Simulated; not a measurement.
The system is VCrO4.

```xyz
12
Lattice="2.7840 -4.1040 0.0000 2.7840 4.1040 0.0000 0.0000 0.0000 5.9770" Properties=species:S:1:pos:R:3 pbc="T T T"
Cr    0.0000    0.0000    2.9885
Cr    0.0000    0.0000    0.0000
V     2.7840    1.1902    4.4828
V     2.7840   -1.1902    1.4943
O     1.3864   -0.2052    1.4943
O     4.1816    0.2052    4.4828
O     1.3864    0.2052    4.4828
O     4.1816   -0.2052    1.4943
O     2.7840   -2.1259    2.8331
O     2.7840    2.1259    5.8216
O     2.7840    2.1259    3.1439
O     2.7840   -2.1259    0.1554
```

A run of the program on this cell left the log below. Logs are shortened: lines on timing, memory, paths and dates and some standing lists are left out, and cuts for length are marked.

```text
Warning: output.stress: scf.convergence.dr2_threshold = 1e-7 eV (the SCF's general default) is looser than the 1.2e-9 eV advised for a printed stress (1e-10 eV for each atom of the cell: 12). What an SCF threshold leaves in a stress goes as its square root, and in the free energy as the threshold itself, and one threshold admits the most on a small cell: of the crystals measured, under no hybrid functional and no lock of the moments, on runs that ended without the residual-converged pass, on stresses that held no estimate of that error, the worst erred by over 100 MPa in a component at 1e-7 eV an atom and by under 5 at 1e-10. Set scf.convergence.dr2_threshold to 1.2e-9 eV or tighter. The threshold is an SCF's pass mark: one that does not reach it within its budget of iterations ends unconverged, or closes short of it on a stop that the run arms, and scf.convergence.dr2_threshold's page says what that costs each kind of run
Warning: RAYON_NUM_THREADS=4 ignored (pool sized by the plan → 4); use --threads N
Engine: dft, aarch64-unknown-linux-gnu
Pseudopotentials: kind: paw
Pseudopotential: Cr, paw, valence charge 14, recommended cutoff 420 eV (normal), Cr.paw
Pseudopotential: V, paw, valence charge 13, recommended cutoff 420 eV (normal), V.paw
Pseudopotential: O, paw, valence charge 6, recommended cutoff 420 eV (normal), O.paw
Functional definition: PBE
  parameter kappa = 0.804
[... 78 lines left out ...]
  atom  11  O      0.00000000     2.42285667    -1.59475435
  atom  12  O      0.00000000    -2.42285667    -1.59475435
  max |Σ_I F_I| component: 0.00e0 eV/Å
--- Stress (GPa, compression-positive) ---
       10.498192       0.000000       0.000000
        0.000000       6.304584       0.000000
        0.000000       0.000000       1.585426
  P = ⅓ Tr σ = 6.1294 GPa (61.294 kbar)
--- Band table (eV; the first three rows and the last of 54) ---
  k-point 0 ↑: bands = ["-63.8145", "-63.8055", "-56.5455", "-56.5450", "-35.2534", "-35.1879", "-35.1417", "-35.1046", "-35.0853", "-35.0852", "-30.7261", "-30.7181", "-30.6130", "-30.6089", "-30.4775", "-30.4770", "-10.9337", "-10.1082", "-9.9062", "-9.8776", "-9.6471", "-9.5624", "-9.3909", "-9.1228", "2.0395", "2.0846", "2.4322", "2.5559", "2.6814", "2.7321", "2.9646", "3.0660", "3.1113", "3.3124", "3.5688", "3.6670", "3.8174", "4.2644", "4.4397", "4.8421", "4.9467", "5.2426", "5.4623", "5.4911", "5.4979", "5.8208", "6.2259", "6.2492", "8.1115", "8.2360", "8.5544", "8.5612", "9.0553", "9.1575", "9.5103", "9.9158", "10.2180", "10.6294", "10.8685", "11.1674", "11.7093", "12.0312", "12.3571"]
  k-point 1 ↑: bands = ["-63.8131", "-63.8068", "-56.5454", "-56.5451", "-35.2408", "-35.1943", "-35.1365", "-35.1017", "-35.0968", "-35.0881", "-30.7250", "-30.7193", "-30.6124", "-30.6095", "-30.4774", "-30.4771", "-10.8381", "-10.2781", "-9.9017", "-9.8814", "-9.5966", "-9.5585", "-9.3452", "-9.1573", "2.1985", "2.3245", "2.5366", "2.5716", "2.6314", "2.6457", "2.8973", "2.9384", "3.1834", "3.3820", "3.5815", "3.5939", "3.7629", "4.1546", "4.3463", "4.4316", "5.0002", "5.3166", "5.3176", "5.5886", "5.6657", "5.8059", "6.2208", "6.2307", "8.2564", "8.3316", "8.5215", "8.6549", "8.9404", "9.0808", "9.6837", "9.9016", "10.1147", "10.4606", "11.0422", "11.2627", "11.6416", "11.8144", "12.5371"]
  k-point 2 ↑: bands = ["-63.8100", "-63.8100", "-56.5453", "-56.5453", "-35.2142", "-35.2142", "-35.1201", "-35.1201", "-35.0949", "-35.0949", "-30.7222", "-30.7222", "-30.6109", "-30.6109", "-30.4773", "-30.4773", "-10.5858", "-10.5858", "-9.8912", "-9.8912", "-9.5604", "-9.5604", "-9.2451", "-9.2451", "2.5335", "2.5335", "2.5569", "2.5569", "2.7235", "2.7235", "2.7867", "2.7867", "3.3016", "3.3016", "3.3740", "3.3740", "4.0439", "4.0439", "4.1035", "4.1035", "5.1224", "5.1224", "5.5838", "5.5838", "5.7332", "5.7332", "6.2154", "6.2154", "8.4025", "8.4025", "8.6569", "8.6569", "8.8790", "8.8790", "9.9527", "9.9527", "10.0791", "10.0791", "11.3932", "11.3932", "11.4987", "11.4987", "12.7530"]
  k-point 26 ↓: bands = ["-63.8100", "-63.8100", "-56.5453", "-56.5453", "-35.2143", "-35.2143", "-35.1203", "-35.1203", "-35.0950", "-35.0950", "-30.7221", "-30.7221", "-30.6116", "-30.6116", "-30.4775", "-30.4775", "-10.3658", "-10.3658", "-9.8862", "-9.8862", "-9.6586", "-9.6586", "-9.3671", "-9.3671", "1.9812", "1.9812", "2.4986", "2.4986", "2.6272", "2.6272", "2.8644", "2.8644", "2.9131", "2.9131", "3.7923", "3.7923", "4.3496", "4.3496", "4.8271", "4.8271", "4.8527", "4.8527", "5.5727", "5.5727", "5.5893", "5.5893", "6.0997", "6.0997", "8.6337", "8.6337", "8.6770", "8.6770", "8.7751", "8.7751", "10.0856", "10.0856", "10.4284", "10.4284", "11.2745", "11.2745", "11.3481", "11.3481", "12.4261"]
```

Task: Write the input and the command behind it.

Result: Single point with PBE, collinear spin, program default start. The files as run (others can give the same):

input.yaml
```yaml
crystal:
  lattice:
    - [2.784, -4.104, 0.0]
    - [2.784, 4.104, 0.0]
    - [0.0, 0.0, 5.977]
  atoms:
    - { symbol: Cr, position: [0.0, 0.0, 0.5] }
    - { symbol: Cr, position: [0.0, 0.0, 0.0] }
    - { symbol: V, position: [0.355, 0.645, 0.75] }
    - { symbol: V, position: [0.645, 0.355, 0.25] }
    - { symbol: O, position: [0.274, 0.224, 0.25] }
    - { symbol: O, position: [0.726, 0.776, 0.75] }
    - { symbol: O, position: [0.224, 0.274, 0.75] }
    - { symbol: O, position: [0.776, 0.726, 0.25] }
    - { symbol: O, position: [0.759, 0.241, 0.474] }
    - { symbol: O, position: [0.241, 0.759, 0.974] }
    - { symbol: O, position: [0.241, 0.759, 0.526] }
    - { symbol: O, position: [0.759, 0.241, 0.026] }
hamiltonian:
  xc: pbe
  pseudopotentials: { kind: paw }
magnetization:
  spin_polarized: true
  initial_magnetization: 0.0
  spin_locking: { lock_magnetization: hard }
kpoints:
  mp_grid: { grid: [5, 5, 4] }
scf:
  occupations: { method: fermi_dirac, width: 0.05 }
  lower_state_search: "off"
output:
  forces: true
  stress: true
  eigenvalues: true
```

Potentials or basis: built-in PAW.
Launch:
```console
$ dft run input.yaml --threads 4 --pin off --max-ram 11264MiB --backend cpu --events-out ev --progress --plain --runs-dir out
```

Caveat: the pressure holds a Pulay correction of +0.7 GPa for the finite cutoff; the total moment is fixed, so each spin has its own Fermi level; forces of over 1 eV/Å show positions far from the minimum, so gaps and moduli don't describe the material at rest; the thresholds are loose for stress.

The PBE single point behind this (12 atoms in its input) took 7.3 s on 4 threads of Arm Neoverse V1, with a peak memory of 0.72 GiB. The host was shared with other jobs. The program was a development build.
